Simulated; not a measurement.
YSi₂Ni₂ (I4/mmm)

Level of theory: DFT PBE, scalar-relativistic, plane waves, PAW.

Settings: cutoff 420 eV, Γ-centred mesh 12×12×12 on the computed 5-atom cell, Gaussian smearing of 0.10 eV; no spin polarisation.

The structure is relaxed at this level of theory with its symmetry kept. Whether it is the stable form of this composition wasn't checked.

```xyz
5
Lattice="-1.9850 1.9850 4.7745 1.9850 -1.9850 4.7745 1.9850 1.9850 -4.7745" Properties=species:S:1:pos:R:3 pbc="T T T"
Y     0.0000    0.0000    0.0000
Si    0.0000    0.0000    3.5613
Si    0.0000    0.0000    5.9877
Ni    0.0000    1.9850    2.3873
Ni    1.9850    0.0000    2.3873
```

(1) Formation energy from the elements' standard states (uncorrected)?

(2) Density of states at the Fermi level?

(3) Löwdin character within 0.5 eV of the Fermi level?

(4) Bulk modulus?

(5) Its pressure derivative?

(6) Bader charges (e)?

Spin polarisation was left out, and a magnetic state may lie lower.

A ferromagnetic start lost its moments in a first run, so spin was left out; other magnetic orders weren't tried.

Answers

(1) -0.863 eV/atom.

(2) 3.98 states/eV per cell.

(3) Ni 3d 50 %, Si 3p 21 %, Y 4d 21 %.

(4) 136 GPa.

(5) 4.4.

(6) Y (1 in the cell) 1.65, Si (2 in the cell) -0.26, Ni (2 in the cell) -0.56.

Cost: 12 of the runs behind this needed 1.4 s to 3.6 min of wall time each (median 95 s), on one thread of Arm Neoverse V1 (where recorded). Of these: PBE fixed-volume relaxation (7 runs), 84 s to 1.9 min each; PBE single point, 2.9 min; PBE cell relaxation, 3.6 min. The times give a sense of scale, and aren't a controlled comparison. Some hosts were shared, so the times are rough. The program was a development build.
